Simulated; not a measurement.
**HgI₂ (Cmc2_1) under strain**

A 6-atom cell of HgI₂ started from a crystallographic database, relaxed with r2SCAN+rVV10 in a PAW code. Space group Cmc2_1 (No. 36), orthorhombic; conventional cell a = 4.594 Å, b = 7.444 Å, c = 13.772 Å, 39.24 Å³ an atom. Hg is surrounded by 2 I at 2.66 Å; I is surrounded by 1 Hg at 2.66 Å.

The axes x, y and z are those of this cell:
```
Hg I
1.0
     2.29685   -3.72182    0.00000
     2.29685    3.72182    0.00000
     0.00000    0.00000   13.77228
Hg I
2 4
Cartesian
  2.2969 1.1379 13.7173
  2.2969 -1.1379 6.8312
  2.2969 3.0635 11.8791
  2.2969 -3.0635 4.9929
  2.2969 -0.7819 1.7857
  2.2969 0.7819 8.6718
```

Unstrained: The PBE gap is indirect, 1.817 eV (Γ–Z (0.67 of the way from Γ) to Y), below the direct gap of 2.029 eV at Y. The r2SCAN gap is indirect, 2.100 eV (Γ–Z (0.67 of the way from Γ) to Y), below the direct gap of 2.330 eV at Y. With HSE06 the valence top lies at Γ–Z (0.67 of the way from Γ) and the conduction bottom at Y, 2.716 eV higher; the smallest vertical gap, at Y, is 2.990 eV. Meshes: PBE 6×6×2, r2SCAN 6×6×2, HSE06 4×4×2. Strains are changes of length per length. After each strain the atoms were relaxed again with r2SCAN+rVV10 within the symmetry that the strain leaves, so tilts or polar shifts that break it weren't tested; points keep the names that they have in the unstrained zone. (Simulation; spin polarisation is off.)

Changes of the least gap in eV (an overlap counts as a negative gap):
```json
{"strain": "uniaxial +3.68 % along z", "volume change (%)": "+3.7", "space group": "Cmc2_1", "PBE": "+0.041", "r2SCAN": "+0.042", "HSE06": "+0.058"}
{"strain": "uniaxial +5.0 % along y", "volume change (%)": "+5.0", "space group": "Cmc2_1", "PBE": "+0.231", "r2SCAN": "+0.312", "HSE06": "+0.295"}
{"strain": "biaxial +0.71 % in x and y, z held", "volume change (%)": "+1.4", "space group": "Cmc2_1", "PBE": "+0.080", "r2SCAN": "+0.084", "HSE06": "+0.092"}
```

Uniaxial +3.68 % along z, other directions held. HSE06: the gap goes from 2.716 to 2.774 eV (+0.058 eV); the edges go from Γ–Z (0.67) → Y to Γ–Z (0.82) → Y. Stress change with PBE, compression positive: xx -0.23, yy -0.24, zz -0.56 GPa.

Uniaxial +5.0 % along y, other directions held. HSE06: the gap goes from 2.716 to 3.011 eV (+0.295 eV); the edges go from Γ–Z (0.67) → Y to (0.177, -0.229, 0) → Γ. Stress change with PBE, compression positive: xx -0.47, yy -0.99, zz -0.30 GPa.

Biaxial +0.71 % in x and y, z held. HSE06: the gap goes from 2.716 to 2.808 eV (+0.092 eV). Stress change with PBE, compression positive: xx -0.17, yy -0.25, zz -0.10 GPa.

Spin-orbit coupling is left out; in compounds of Pb, Bi, Tl or Hg it can lower a gap by up to about 1 eV, split its edges or invert the bands.

Where an edge lies off the special points, it is a point of the mesh or the k point where a search put PBE's edge or least direct gap, reused for the other functionals, whose own edges may lie a little apart.

Coordinates of k points refer to the reciprocal vectors of the primitive cell of the runs.

The meshes of the hybrids are coarse, so their gaps aren't converged to the digits shown.

Wall-clock times with 6 atoms in the input: PBE single point (4 runs), 8.6 to 8.9 s each; r2SCAN single point (4 runs), 18 to 21 s each; HSE06 single point (4 runs), 2.8 to 3.1 min each. They ran on 4 threads of Arm Neoverse V2. Launch command: `dft run input.yaml --threads 4 --pin off --max-ram 4608MiB --backend cpu --events-out ev --progress --plain --runs-dir out`. This isn't a like-for-like benchmark. The hosts were shared with other jobs. The program was a development build.
